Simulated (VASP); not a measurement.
A run of VASP 6.6.1 is set up as follows.

Contents of POSCAR:

```
KNbO3
1.0
    4.0291827800      0.0000000000      0.0000000000
    0.0000000000      4.0291827800      0.0000000000
    0.0000000000      0.0000000000      4.0291827800
Nb K O
1 1 3
Direct
    0.5000000000      0.5000000000      0.5000000000
    0.0000000000      0.0000000000      0.0000000000
    0.5000000000      0.5000000000      0.0000000000
    0.5000000000      0.0000000000      0.5000000000
    0.0000000000      0.5000000000      0.5000000000
```

INCAR.step1

```
SYSTEM = KNbO3
ALGO     = Fast           ! electronic algorithm
EDIFF    = 1E-7           ! SCF threshold, eV
ENCUT    = 900            ! plane-wave cutoff, eV
GGA      = PE             ! functional
ISIF     = 2              ! what is computed and relaxed
ISMEAR   = -1             ! smearing method
LASPH    = .True.         ! aspherical terms in the spheres
LCHARG   = .True.         ! write CHGCAR
LMAXMIX  = 4              ! l up to which the mixer works
LREAL    = .False.        ! projectors in reciprocal space
LWAVE    = .False.        ! write WAVECAR
NBANDS   = 28             ! bands
NELM     = 60             ! most SCF steps
PREC     = Accurate       ! precision mode
SIGMA    = 0.05           ! smearing width, eV
```

KPOINTS.step1

```
k-points
0
Gamma
  5 5 5
  0 0 0
```

The input INCAR.step2:

```
SYSTEM = KNbO3
ALGO     = Fast           ! electronic algorithm
EDIFF    = 1E-7           ! SCF threshold, eV
ENCUT    = 900            ! plane-wave cutoff, eV
GGA      = PE             ! functional
ICHARG   = 11             ! starting density
ISIF     = 2              ! what is computed and relaxed
ISMEAR   = 0              ! smearing method
LASPH    = .True.         ! aspherical terms in the spheres
LCHARG   = .False.        ! write CHGCAR
LMAXMIX  = 4              ! l up to which the mixer works
LREAL    = .False.        ! projectors in reciprocal space
LWAVE    = .False.        ! write WAVECAR
NBANDS   = 28             ! bands
NELM     = 60             ! most SCF steps
PREC     = Accurate       ! precision mode
SIGMA    = 0.05           ! smearing width, eV
```

Contents of KPOINTS.step2:

```
path GXMGRX,MR
15
line-mode
reciprocal
 0.0000000000  0.0000000000  0.0000000000  G
 0.0000000000  0.5000000000  0.0000000000  X

 0.0000000000  0.5000000000  0.0000000000  X
 0.5000000000  0.5000000000  0.0000000000  M

 0.5000000000  0.5000000000  0.0000000000  M
 0.0000000000  0.0000000000  0.0000000000  G

 0.0000000000  0.0000000000  0.0000000000  G
 0.5000000000  0.5000000000  0.5000000000  R

 0.5000000000  0.5000000000  0.5000000000  R
 0.0000000000  0.5000000000  0.0000000000  X

 0.5000000000  0.5000000000  0.0000000000  M
 0.5000000000  0.5000000000  0.5000000000  R
```

Potentials or basis: VASP PAW PBE potentials, release 64 (Nb_sv, K_sv, O).

Run with:

```bash
$ cat potpaw_PBE.64/Nb_sv/POTCAR potpaw_PBE.64/K_sv/POTCAR potpaw_PBE.64/O/POTCAR > POTCAR
$ cp INCAR.step1 INCAR
$ cp KPOINTS.step1 KPOINTS
$ mpirun -np 1 vasp_std > vasp.out
$ cp INCAR.step2 INCAR
$ cp KPOINTS.step2 KPOINTS
$ mpirun -np 1 vasp_std > vasp.out
```

Q: Predict the band gap along the path.

A: 1.50 eV, indirect (least direct gap 2.16 eV).

Q: Estimate the band gap on the k mesh.

A: 1.61 eV, indirect (least direct gap 2.16 eV).

Levels at the corners of the path, in eV from the valence-band top:
| point | band 18 | band 19 | band 20 | band 21 | band 22 | band 23 |
| --- | --- | --- | --- | --- | --- | --- |
| Γ | -0.66 | -0.66 | -0.66 | 1.50 | 1.50 | 1.50 |
| X | -1.45 | -0.85 | -0.85 | 1.61 | 4.04 | 4.04 |
| X | -1.45 | -0.85 | -0.85 | 1.61 | 4.04 | 4.04 |
| M | -1.39 | -1.39 | -0.04 | 4.07 | 4.07 | 5.08 |
| M | -1.39 | -1.39 | -0.04 | 4.07 | 4.07 | 5.08 |
| Γ | -0.66 | -0.66 | -0.66 | 1.50 | 1.50 | 1.50 |
| Γ | -0.66 | -0.66 | -0.66 | 1.50 | 1.50 | 1.50 |
| R | 0.00 | 0.00 | 0.00 | 5.19 | 5.19 | 5.19 |
| R | 0.00 | 0.00 | 0.00 | 5.19 | 5.19 | 5.19 |
| X | -1.45 | -0.85 | -0.85 | 1.61 | 4.04 | 4.04 |
| M | -1.39 | -1.39 | -0.04 | 4.07 | 4.07 | 5.08 |
| R | 0.00 | 0.00 | 0.00 | 5.19 | 5.19 | 5.19 |

Caveat: the log is that of the step along the path at fixed density, whose energy, stress, charges and moments have no meaning; the mesh misses the band edges, which the band path finds closer together.

Run time: the PBE band structure behind this (5 atoms in its input) needed 24 min of wall time on one MPI rank of Intel Xeon Platinum 8259CL (Skylake/Cascade Lake). The host was shared, so the time is rough.
